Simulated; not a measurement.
## Computed properties of RbAlF₄ (P4/mmm)

All numbers come from an electronic-structure code. No magnetic order and no zero-point or thermal motion.

RbAlF₄ (started from an entry of an open crystallographic database), relaxed with r2SCAN. The symmetry is P4/mmm (No. 123, tetragonal); conventional cell a = 3.658 Å, c = 6.265 Å, 13.97 Å³ an atom. Rb has 8 F at 2.93 Å; Al has 6 F at 1.76–1.83 Å; F has 2 Al at 1.83 Å; F has 1 Al at 1.76 Å and 4 Rb at 2.93 Å.

Relaxed lattice by functional, symmetry kept:
```json
{"functional": "PBE", "k mesh": "6×6×4", "a (Å)": "3.719", "c (Å)": "6.406", "volume (Å³/atom)": "14.77"}
{"functional": "r2SCAN", "k mesh": "6×6×4", "a (Å)": "3.658", "c (Å)": "6.265", "volume (Å³/atom)": "13.97"}
{"functional": "PBEsol", "k mesh": "6×6×4", "a (Å)": "3.670", "c (Å)": "6.277", "volume (Å³/atom)": "14.09"}
{"functional": "LDA", "k mesh": "6×6×4", "a (Å)": "3.606", "c (Å)": "6.118", "volume (Å³/atom)": "13.26"}
```

On this one geometry the levels give:

| level | k mesh | gap (eV) | kind | edges | least direct gap (eV) |
| --- | --- | --- | --- | --- | --- |
| LDA | 8×8×4 | 6.83 | indirect | X → Γ | 7.28 |
| PBE | 8×8×4 | 7.20 | indirect | X → Γ | 7.63 |
| PBE+SOC | 8×8×4 | 7.20 | indirect | X → Γ | 7.60 |
| r2SCAN | 8×8×4 | 8.06 | indirect | X → Γ | 8.49 |

PBE: smearing of 0.02 eV; the others have fixed occupations.
Wave cutoffs: 420 eV, 500 eV (r2SCAN). Set aside, since their points miss a band edge that the other levels read or their mesh is too coarse: HSE06, DDH-PBE0, PBE0, Hartree-Fock.

r2SCAN gives an indirect gap of 8.06 eV, from X to Γ; the least direct gap is 8.49 eV at Γ. Spin-orbit coupling changes the PBE gap by 0.00 eV, to 7.20 eV.

Spin-orbit coupling moves the least or the direct gap by up to 0.03 eV, so it can be left out where a tenth of an eV counts. Among these functionals the gap stays indirect.

On the PBEsol cell (a = 3.670 Å, c = 6.277 Å), with PBEsol: The zone-centre optical frequencies run from 73 to 655 cm⁻¹, none imaginary (the rest of the zone wasn't tested). With the long-range field the highest mode reaches 751 cm⁻¹. The clamped-ion dielectric constant comes out as 2.10 along x and y, 2.06 along z. With the ions relaxed, ε⁰ is 7.7 along x and y, 8.1 along z. Born charges, averaged over directions: Rb +1.26, Al +2.92, F -1.05 e.

Only the levels marked +SOC include spin-orbit coupling.

Run times: 9 timed runs behind this needed 2.3 to 64 s of wall time each (median 10 s), on 2 threads of AMD EPYC 7R13 (Zen 3), plus one NVIDIA H100 GPU for one of the runs. Of these: LDA single point (6 atoms), 2.3 s on 2 threads; PBE band structure (6 atoms), 3.4 s on 2 threads; PBE relaxation (6 atoms), 9.8 s on 2 threads; PBEsol relaxation (6 atoms), 10 s on 2 threads; r2SCAN relaxation (6 atoms), 16 s on 2 threads; PBEsol phonon run, 64 s on 2 threads. Launch command of the longest: `dft run input.yaml --threads 2 --pin off --max-ram 18432MiB --backend cpu --events-out ev --progress --plain --runs-dir out`. The times give a sense of scale, and aren't a controlled comparison. The hosts were shared, so the times are rough. The program was a development build.
